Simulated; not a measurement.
# A two-dimensional sheet of HfTe₂: a line through an energy map

How does the energy of a two-dimensional sheet of HfTe₂ (3 atoms in the cell) vary with lattice constant a of the sheet (both vectors scaled alike), at thickness: height of Te3 above Te1, all heights scaled alike = 3.343 Å?

Method: DFT PBE+D3(BJ), scalar-relativistic, plane waves, PAW.

22 further runs of the same task are left out: 22 set aside as unsound or not needed.

### 1 The system as given

Symmetry: P-3m1, No. 164, trigonal system. The conventional cell has a = 3.591 Å, b = 3.591 Å, c = 33.167 Å, α = 90.00°, β = 90.00°, γ = 120.00°. Te (site symmetry 3m) has 3 Hf at 2.66 Å as nearest neighbours. Around Hf (site symmetry -3m) lie 6 Te at 2.66 Å.

Structure file:

```
Te Hf
1.0
     3.59100    0.00000    0.00000
    -1.79550    3.10990    0.00000
     0.00000    0.00000   33.16728
Te Hf
2 1
Direct
  0.66667 0.33333 0.44960
  0.33333 0.66667 0.55040
  0.00000 0.00000 0.50000
```

This is the geometry of the first run shown, built on a cell relaxed beforehand with the same method.

### 2 Plan of the line

Atoms count from 1 in the order of the input.

The lattice constant and the thickness of a sheet are varied, nothing relaxed.

The axes are (1) lattice constant a of the sheet (both vectors scaled alike): 7 values from 3.591 to 4.215 Å; (2) thickness: height of Te3 above Te1, all heights scaled alike: 7 values from 3.219 to 3.966 Å.

Nothing else is relaxed. Points are written as (first, second).

### 3 Grid point (3.591 Å, 3.343 Å)

Along c the cell is not periodic, so the sheet has no images above or below.

input.yaml

```yaml
crystal:
  lattice:
    - [3.591, 0.0, 0.0]
    - [-1.7955, 3.109897225, 0.0]
    - [0.0, 0.0, 33.167284202]
  atoms:
    - { symbol: Te, position: [0.6666666667, 0.3333333333, 0.4496039534] }
    - { symbol: Hf, position: [0.0, 0.0, 0.5] }
    - { symbol: Te, position: [0.3333333333, 0.6666666667, 0.5503960466] }
  periodic: [true, true, false]
basis:
  ecutwfc: 420
kpoints:
  mp_grid: { grid: [12, 12, 1] }
hamiltonian:
  xc: pbe
  pseudopotentials: { kind: paw, paw: { folder: soft_1 } }
  dispersion: d3bj
scf:
  occupations: { method: gaussian, width: 0.1 }
output:
  forces: true
  stress: true
  eigenvalues: true
```

The run is started by

```bash
$ dft run input.yaml --threads 1 --pin off --max-ram 3072MiB --backend cpu --events-out ev --progress --plain --runs-dir out
```

The log of the run (excerpt; [...] marks lines left out):

```text
Warning: RAYON_NUM_THREADS=1 ignored (pool sized by the plan → 1); use --threads N
[...]
Pseudopotentials: kind: paw
Pseudopotential: Te, paw, valence charge 16, recommended cutoff 420 eV (normal), <dir>
Pseudopotential: Hf, paw, valence charge 26, recommended cutoff 420 eV (normal), <dir>
Functional definition: PBE
[...]
Crystal: 3 atoms, lattice volume = 370.400 Å³
Basis set: ecut = 420 eV, 7131 PW (Γ), exchange–correlation on 50×50×450 points (8 copies of the dense FFT grid, shifted against one another)
Bands: 35, of which v1, the nominal top of the filled ones, is band 29 counted from 1 (28 counted from 0)
Symmetry: 12 space group operations
Space group: P-3m1 (ITA 164), of the structure as read, at distance tolerance 7.2e-5 Å
k-points: 19 of 144
[...]
SCF iter   1: F=—  HF=-29684.833745 eV  |F-HF|=—  |Δ(HF+E_count)|=         —  Δρ=1.29e-2  dr2=2.06e0  ethr=3.10e-3  ⟨swp⟩=16.2  Hψ=4688  notcnv=0
[...]
SCF iter   9: F=-29684.447999 eV  HF=-29684.447999 eV  |F-HF|=1.44e-8  |Δ(HF+E_count)|=   4.06e-7  Δρ=5.30e-7  dr2=6.58e-10  ethr=3.96e-11  ⟨swp⟩=7.2  Hψ=2808  notcnv=0
[...]
SCF converged after 9 iterations
an eigenvalue changed by more than its tolerance at an iteration that met the thresholds in force, so the SCF went on 1 time: the last check found none over its tolerance
Free energy (F): -29684.447999 eV
[...]
E sigma→0 (E₀):  -29684.445877 eV
Entropy (-TS):   -0.004245 eV (-1.415 meV/atom)
Fermi energy:    -4.627395 eV
[...]
--- Forces (eV/Å), atoms counted from 1 ---
  atom   1  Te     0.00000000     0.00000000    -3.51842099
  atom   2  Hf     0.00000000     0.00000000     0.00000000
  atom   3  Te     0.00000000    -0.00000000     3.51842099
[...]
--- 2D stress c σ (N/m, compression-positive) ---
       15.255609       0.000000       0.000000
        0.000000      15.255609       0.000000
        0.000000       0.000000       0.000000
  P = ½ c Tr σ = 15.2556 N/m
--- Band table (eV; the first three rows and the last of 19) ---
[...]
  ° read free of the cell's end (the report's vacuum.weakly_bound_levels)
```

It took 43 s on 1 thread of Arm Neoverse N1, shared host; peak memory 0.61 GiB.

Read from this run: work function 4.63 eV.

### 4 Point (3.695 Å, 3.343 Å)

Edit input.yaml of step 3 so:

```diff
@@ -2,4 +2,4 @@
   lattice:
-    - [3.591, 0.0, 0.0]
-    - [-1.7955, 3.109897225, 0.0]
+    - [3.695, 0.0, 0.0]
+    - [-1.8475, 3.199963867, 0.0]
     - [0.0, 0.0, 33.167284202]
```

The run is started by

```bash
$ dft run input.yaml --threads 1 --pin off --max-ram 3072MiB --backend cpu --events-out ev --progress --plain --runs-dir out
```

The log of the run (excerpt; [...] marks lines left out):

```text
[...]
SCF converged after 8 iterations
Free energy (F): -29684.970540 eV
[...]
E sigma→0 (E₀):  -29684.968315 eV
Entropy (-TS):   -0.004451 eV (-1.484 meV/atom)
Fermi energy:    -4.676078 eV
[...]
--- Forces (eV/Å), atoms counted from 1 ---
  atom   1  Te    -0.00000000     0.00000000    -2.63359920
  atom   2  Hf     0.00000000     0.00000000     0.00000000
  atom   3  Te     0.00000000    -0.00000000     2.63359920
[...]
--- 2D stress c σ (N/m, compression-positive) ---
       10.429434      -0.000000       0.000000
        0.000000      10.429434       0.000000
        0.000000       0.000000       0.000000
  P = ½ c Tr σ = 10.4294 N/m
--- Band table (eV; the first three rows and the last of 19) ---
[...]
  ° read free of the cell's end (the report's vacuum.weakly_bound_levels)
```

It took 36 s on 1 thread of Arm Neoverse N1, shared host; peak memory 0.62 GiB.

This gives work function 4.68 eV.

### 5 Grid point (3.799 Å, 3.343 Å)

Edit input.yaml of step 4 so:

```diff
@@ -2,4 +2,4 @@
   lattice:
-    - [3.695, 0.0, 0.0]
-    - [-1.8475, 3.199963867, 0.0]
+    - [3.799, 0.0, 0.0]
+    - [-1.8995, 3.290030509, 0.0]
     - [0.0, 0.0, 33.167284202]
```

The run is started by

```bash
$ dft run input.yaml --threads 1 --pin off --max-ram 3072MiB --backend cpu --events-out ev --progress --plain --runs-dir out
```

The log of the run (excerpt; [...] marks lines left out):

```text
Warning: RAYON_NUM_THREADS=1 ignored (pool sized by the plan → 1); use --threads N
[...]
Pseudopotentials: kind: paw
Pseudopotential: Te, paw, valence charge 16, recommended cutoff 420 eV (normal), <dir>
Pseudopotential: Hf, paw, valence charge 26, recommended cutoff 420 eV (normal), <dir>
Functional definition: PBE
[...]
Crystal: 3 atoms, lattice volume = 414.552 Å³
Basis set: ecut = 420 eV, 8127 PW (Γ), exchange–correlation on 54×54×450 points (8 copies of the dense FFT grid, shifted against one another)
Bands: 35, of which v1, the nominal top of the filled ones, is band 29 counted from 1 (28 counted from 0)
Symmetry: 12 space group operations
Space group: P-3m1 (ITA 164), of the structure as read, at distance tolerance 7.5e-5 Å
k-points: 19 of 144
[...]
SCF iter   1: F=—  HF=-29685.538852 eV  |F-HF|=—  |Δ(HF+E_count)|=         —  Δρ=1.24e-2  dr2=1.06e0  ethr=1.74e-3  ⟨swp⟩=1.3  Hψ=5137  notcnv=0
[...]
SCF iter   8: F=-29685.317922 eV  HF=-29685.317922 eV  |F-HF|=1.32e-7  |Δ(HF+E_count)|=   5.13e-6  Δρ=3.33e-6  dr2=3.08e-8  ethr=1.72e-10  ⟨swp⟩=21.2  Hψ=4743  notcnv=0
[...]
SCF converged after 8 iterations
Free energy (F): -29685.317922 eV
[...]
E sigma→0 (E₀):  -29685.315211 eV
Entropy (-TS):   -0.005422 eV (-1.807 meV/atom)
Fermi energy:    -4.662988 eV
[...]
--- Forces (eV/Å), atoms counted from 1 ---
  atom   1  Te    -0.00000000     0.00000000    -1.90302193
  atom   2  Hf     0.00000000    -0.00000000     0.00000000
  atom   3  Te     0.00000000    -0.00000000     1.90302193
[...]
--- 2D stress c σ (N/m, compression-positive) ---
        6.249783       0.000000       0.000000
        0.000000       6.249783       0.000000
        0.000000       0.000000       0.000000
  P = ½ c Tr σ = 6.2498 N/m
--- Band table (eV; the first three rows and the last of 19) ---
[...]
  ° read free of the cell's end (the report's vacuum.weakly_bound_levels)
```

Wall time 38 s (1 thread of Arm Neoverse N1, shared host); peak memory 0.65 GiB.

This gives work function 4.66 eV.

### 6 Grid point (3.903 Å, 3.343 Å)

Edit input.yaml of step 5 so:

```diff
@@ -2,4 +2,4 @@
   lattice:
-    - [3.799, 0.0, 0.0]
-    - [-1.8995, 3.290030509, 0.0]
+    - [3.903, 0.0, 0.0]
+    - [-1.9515, 3.380097151, 0.0]
     - [0.0, 0.0, 33.167284202]
```

The run is started by

```bash
$ dft run input.yaml --threads 1 --pin off --max-ram 3072MiB --backend cpu --events-out ev --progress --plain --runs-dir out
```

The log of the run (excerpt; [...] marks lines left out):

```text
[...]
SCF converged after 8 iterations
Free energy (F): -29685.517557 eV
[...]
E sigma→0 (E₀):  -29685.515195 eV
Entropy (-TS):   -0.004725 eV (-1.575 meV/atom)
Fermi energy:    -4.715333 eV
[...]
--- Forces (eV/Å), atoms counted from 1 ---
  atom   1  Te     0.00000000     0.00000000    -1.22715262
  atom   2  Hf     0.00000000    -0.00000000     0.00000000
  atom   3  Te     0.00000000    -0.00000000     1.22715262
[...]
--- 2D stress c σ (N/m, compression-positive) ---
        3.084706      -0.000000       0.000000
        0.000000       3.084706       0.000000
        0.000000       0.000000       0.000000
  P = ½ c Tr σ = 3.0847 N/m
--- Band table (eV; the first three rows and the last of 19) ---
[...]
  ° read free of the cell's end (the report's vacuum.weakly_bound_levels)
```

It took 40 s on 1 thread of Arm Neoverse N1, shared host; peak memory 0.66 GiB.

Read from this run: work function 4.72 eV.

### 7 Changed: mp_grid.grid [6, 6, 1], n_extra_bands 16, ecutwfc left out

Edit input.yaml of step 6 so:

```diff
@@ -10,6 +10,4 @@
   periodic: [true, true, false]
-basis:
-  ecutwfc: 420
 kpoints:
-  mp_grid: { grid: [12, 12, 1] }
+  mp_grid: { grid: [6, 6, 1] }
 hamiltonian:
@@ -20,5 +18,6 @@
   occupations: { method: gaussian, width: 0.1 }
+  n_extra_bands: 16
 output:
   forces: true
+  eigenvalues: true
   stress: true
-  eigenvalues: true
```

The run is started by

```bash
$ dft run input.yaml --threads 1 --pin off --max-ram 3072MiB --backend cpu --events-out ev --progress --plain --runs-dir out
```

The log of the run (excerpt; [...] marks lines left out):

```text
Warning: RAYON_NUM_THREADS=1 ignored (pool sized by the plan → 1); use --threads N
scf.n_extra_bands = 16 over 29 filled bands (N_el = 58.0): the run solves 45 bands
[...]
Pseudopotentials: kind: paw
Pseudopotential: Te, paw, valence charge 16, recommended cutoff 420 eV (normal), <dir>
Pseudopotential: Hf, paw, valence charge 26, recommended cutoff 420 eV (normal), <dir>
Functional definition: PBE
[...]
Crystal: 3 atoms, lattice volume = 437.560 Å³
Basis set: ecut = 420 eV, 8643 PW (Γ), exchange–correlation on 54×54×450 points (8 copies of the dense FFT grid, shifted against one another)
Bands: 45, of which v1, the nominal top of the filled ones, is band 29 counted from 1 (28 counted from 0)
Symmetry: 12 space group operations
Space group: P-3m1 (ITA 164), of the structure as read, at distance tolerance 7.6e-5 Å
k-points: 7 of 36
[...]
SCF iter   1: F=—  HF=-29685.713299 eV  |F-HF|=—  |Δ(HF+E_count)|=         —  Δρ=1.25e-2  dr2=9.63e-1  ethr=1.61e-3  ⟨swp⟩=5.3  Hψ=2715  notcnv=0  defer=1
[...]
SCF iter   9: F=-29685.501594 eV  HF=-29685.501594 eV  |F-HF|=3.60e-10  |Δ(HF+E_count)|=   2.61e-7  Δρ=1.75e-6  dr2=1.51e-8  ethr=1.72e-10  ⟨swp⟩=23.9  Hψ=2818  notcnv=0
[...]
SCF converged after 9 iterations
Free energy (F): -29685.501594 eV
[...]
E sigma→0 (E₀):  -29685.498072 eV
Entropy (-TS):   -0.007044 eV (-2.348 meV/atom)
Fermi energy:    -4.692078 eV
[...]
--- Forces (eV/Å), atoms counted from 1 ---
  atom   1  Te    -0.00000000     0.00000000    -1.25891826
  atom   2  Hf     0.00000000    -0.00000000     0.00000000
  atom   3  Te    -0.00000000    -0.00000000     1.25891826
[...]
--- 2D stress c σ (N/m, compression-positive) ---
        2.888793       0.000000       0.000000
       -0.000000       2.888793       0.000000
        0.000000       0.000000       0.000000
  P = ½ c Tr σ = 2.8888 N/m
--- Band table (eV; the first three rows and the last of 7) ---
[...]
  ° read free of the cell's end (the report's vacuum.weakly_bound_levels)
```

Wall time 21 s (1 thread of Arm Neoverse N1, shared host); peak memory 0.59 GiB.

```tsv
run	ending	energy change	gap (eV)	force (eV/Å)	cycles	time
step 6	converged	0	0.00	1.23	8	40 s
variant	converged	+5.3 meV/atom	0.00	1.26	9	21 s
```

Changing the k-point mesh and band count moves the energy by +5.3 meV/atom, and the largest force goes from 1.23 to 1.26 eV/Å. The energy is not variational in the mesh, so the sign tells nothing. Of the settings changed, the mesh is the one that moves energies this far. Cost: 9 SCF cycles against 8, 21 s against 40 s. The variant is not converged in its settings.

### 8 Point (4.007 Å, 3.343 Å)

Edit input.yaml of step 6 so:

```diff
@@ -2,4 +2,4 @@
   lattice:
-    - [3.903, 0.0, 0.0]
-    - [-1.9515, 3.380097151, 0.0]
+    - [4.007, 0.0, 0.0]
+    - [-2.0035, 3.470163793, 0.0]
     - [0.0, 0.0, 33.167284202]
```

The run is started by

```bash
$ dft run input.yaml --threads 1 --pin off --max-ram 3072MiB --backend cpu --events-out ev --progress --plain --runs-dir out
```

The log of the run (excerpt; [...] marks lines left out):

```text
Warning: RAYON_NUM_THREADS=1 ignored (pool sized by the plan → 1); use --threads N
[...]
Pseudopotentials: kind: paw
Pseudopotential: Te, paw, valence charge 16, recommended cutoff 420 eV (normal), <dir>
Pseudopotential: Hf, paw, valence charge 26, recommended cutoff 420 eV (normal), <dir>
Functional definition: PBE
[...]
Crystal: 3 atoms, lattice volume = 461.189 Å³
Basis set: ecut = 420 eV, 9075 PW (Γ), exchange–correlation on 54×54×450 points (8 copies of the dense FFT grid, shifted against one another)
Bands: 35, of which v1, the nominal top of the filled ones, is band 29 counted from 1 (28 counted from 0)
Symmetry: 12 space group operations
Space group: P-3m1 (ITA 164), of the structure as read, at distance tolerance 7.7e-5 Å
k-points: 19 of 144
[...]
SCF iter   1: F=—  HF=-29685.854442 eV  |F-HF|=—  |Δ(HF+E_count)|=         —  Δρ=1.34e-2  dr2=1.17e0  ethr=2.02e-3  ⟨swp⟩=1.4  Hψ=5119  notcnv=0
[...]
SCF iter   9: F=-29685.591108 eV  HF=-29685.591108 eV  |F-HF|=2.93e-8  |Δ(HF+E_count)|=   6.63e-7  Δρ=4.38e-6  dr2=5.82e-8  ethr=1.72e-10  ⟨swp⟩=18.4  Hψ=4279  notcnv=0
[...]
SCF converged after 9 iterations
Free energy (F): -29685.591108 eV
[...]
E sigma→0 (E₀):  -29685.589687 eV
Entropy (-TS):   -0.002841 eV (-0.947 meV/atom)
Fermi energy:    -4.734793 eV
[...]
--- Forces (eV/Å), atoms counted from 1 ---
  atom   1  Te    -0.00000000     0.00000000    -0.68948304
  atom   2  Hf    -0.00000000     0.00000000     0.00000000
  atom   3  Te     0.00000000    -0.00000000     0.68948304
[...]
--- 2D stress c σ (N/m, compression-positive) ---
        0.306464       0.000000       0.000000
        0.000000       0.306464       0.000000
        0.000000       0.000000       0.000000
  P = ½ c Tr σ = 0.3065 N/m
--- Band table (eV; the first three rows and the last of 19) ---
[...]
  ° read free of the cell's end (the report's vacuum.weakly_bound_levels)
```

Wall time 42 s (1 thread of Arm Neoverse N1, shared host); peak memory 0.68 GiB.

From the log: work function 4.73 eV.

### 9 Grid point (4.111 Å, 3.343 Å)

Edit input.yaml of step 8 so:

```diff
@@ -2,4 +2,4 @@
   lattice:
-    - [4.007, 0.0, 0.0]
-    - [-2.0035, 3.470163793, 0.0]
+    - [4.111, 0.0, 0.0]
+    - [-2.0555, 3.560230435, 0.0]
     - [0.0, 0.0, 33.167284202]
```

The run is started by

```bash
$ dft run input.yaml --threads 1 --pin off --max-ram 3072MiB --backend cpu --events-out ev --progress --plain --runs-dir out
```

The log of the run (excerpt; [...] marks lines left out):

```text
[...]
SCF converged after 8 iterations
Free energy (F): -29685.552857 eV
[...]
E sigma→0 (E₀):  -29685.552049 eV
Entropy (-TS):   -0.001616 eV (-0.539 meV/atom)
Fermi energy:    -4.800938 eV
[...]
--- Forces (eV/Å), atoms counted from 1 ---
  atom   1  Te     0.00000000     0.00000000    -0.22553703
  atom   2  Hf    -0.00000000     0.00000000     0.00000000
  atom   3  Te     0.00000000    -0.00000000     0.22553703
[...]
--- 2D stress c σ (N/m, compression-positive) ---
       -1.890211       0.000000       0.000000
        0.000000      -1.890211       0.000000
        0.000000       0.000000       0.000000
  P = ½ c Tr σ = -1.8902 N/m
--- Band table (eV; the first three rows and the last of 19) ---
[...]
  ° read free of the cell's end (the report's vacuum.weakly_bound_levels)
```

Wall time 43 s (1 thread of Arm Neoverse N1, shared host); peak memory 0.7 GiB.

Read from this run: work function 4.80 eV; gap on the mesh 0.15 eV, too small against the smearing to count.

### 10 The run at (4.215 Å, 3.343 Å)

Edit input.yaml of step 9 so:

```diff
@@ -2,4 +2,4 @@
   lattice:
-    - [4.111, 0.0, 0.0]
-    - [-2.0555, 3.560230435, 0.0]
+    - [4.215, 0.0, 0.0]
+    - [-2.1075, 3.650297077, 0.0]
     - [0.0, 0.0, 33.167284202]
```

The run is started by

```bash
$ dft run input.yaml --threads 1 --pin off --max-ram 3072MiB --backend cpu --events-out ev --progress --plain --runs-dir out
```

The log of the run (excerpt; [...] marks lines left out):

```text
Warning: RAYON_NUM_THREADS=1 ignored (pool sized by the plan → 1); use --threads N
[...]
Pseudopotentials: kind: paw
Pseudopotential: Te, paw, valence charge 16, recommended cutoff 420 eV (normal), <dir>
Pseudopotential: Hf, paw, valence charge 26, recommended cutoff 420 eV (normal), <dir>
Functional definition: PBE
[...]
Crystal: 3 atoms, lattice volume = 510.312 Å³
Basis set: ecut = 420 eV, 9873 PW (Γ), exchange–correlation on 60×60×450 points (8 copies of the dense FFT grid, shifted against one another)
Bands: 35, of which v1, the nominal top of the filled ones, is band 29 counted from 1 (28 counted from 0)
Symmetry: 12 space group operations
Space group: P-3m1 (ITA 164), of the structure as read, at distance tolerance 8.0e-5 Å
k-points: 19 of 144
[...]
SCF iter   1: F=—  HF=-29685.854347 eV  |F-HF|=—  |Δ(HF+E_count)|=         —  Δρ=1.43e-2  dr2=1.90e0  ethr=3.10e-3  ⟨swp⟩=13.4  Hψ=3772  notcnv=0
[...]
SCF iter   9: F=-29685.420229 eV  HF=-29685.420229 eV  |F-HF|=2.82e-8  |Δ(HF+E_count)|=   4.97e-7  Δρ=4.41e-6  dr2=9.49e-8  ethr=1.72e-10  ⟨swp⟩=20.1  Hψ=4322  notcnv=0
[...]
SCF converged after 9 iterations
Free energy (F): -29685.420229 eV
[...]
E sigma→0 (E₀):  -29685.420158 eV
Entropy (-TS):   -0.000142 eV (-0.047 meV/atom)
Fermi energy:    -4.900964 eV
[...]
--- Forces (eV/Å), atoms counted from 1 ---
  atom   1  Te     0.00000000     0.00000000     0.16073084
  atom   2  Hf     0.00000000     0.00000000     0.00000000
  atom   3  Te    -0.00000000    -0.00000000    -0.16073084
[...]
--- 2D stress c σ (N/m, compression-positive) ---
       -3.711814      -0.000000       0.000000
       -0.000000      -3.711814       0.000000
        0.000000       0.000000       0.000000
  P = ½ c Tr σ = -3.7118 N/m
--- Band table (eV; the first three rows and the last of 19) ---
[...]
  ° read free of the cell's end (the report's vacuum.weakly_bound_levels)
```

It took 45 s on 1 thread of Arm Neoverse N1, shared host; peak memory 0.72 GiB.

From the log: gap on the mesh 0.34 eV (a mesh can miss band crossings, so it may be none).

### 11 What came out

| lattice constant a of the sheet (both vectors scaled alike) (Å) | step | energy (meV/atom) | slope (meV/atom per Å) | band gap on the k-mesh (eV) |
| --- | --- | --- | --- | --- |
| 3.591 | 3 | 381 | −1974 | 0.00 |
| 3.695 | 4 | 207 | −1389 | 0.00 |
| 3.799 | 5 | 91 | −856 | 0.00 |
| 3.903 | 6 | 25 | −434 | 0.00 |
| 4.007 | 8 | 0 | −44 | 0.00 |
| 4.111 | 9 | 13 | 280 | 0.15 |
| 4.215 | 10 | 57 | 564 | 0.34 |

Energies count from the lowest point of the line. Slopes come from the forces (and the stress, where the cell changes), not from differences of energies.

```tsv
run	outcome
step 7, run with mp_grid.grid [6, 6, 1], n_extra_bands 16, ecutwfc left out (against step 6)	+5.3 meV/atom; the largest force goes from 1.23 to 1.26 eV/Å
```

What this shows: The lowest point of the line is at 4.007 Å. A fit to energies and slopes at the lowest point and its two neighbours puts the minimum at 4.0200 Å, with a curvature of about 3400 meV/atom per Å². The well is lopsided: two grid steps out, the energy rises by 91 meV/atom towards smaller values and 57 meV/atom towards larger ones. The highest point computed, at 3.591 Å, lies 381 meV/atom above the lowest. The gap on the mesh reads zero on part of the line; semilocal functionals close small gaps early. This is one cut through a surface in two coordinates; the map's lowest point lies off it. The gap on the mesh closes on part of the grid. These runs have no spin-orbit coupling; with Hf, Te it would split and shift bands.
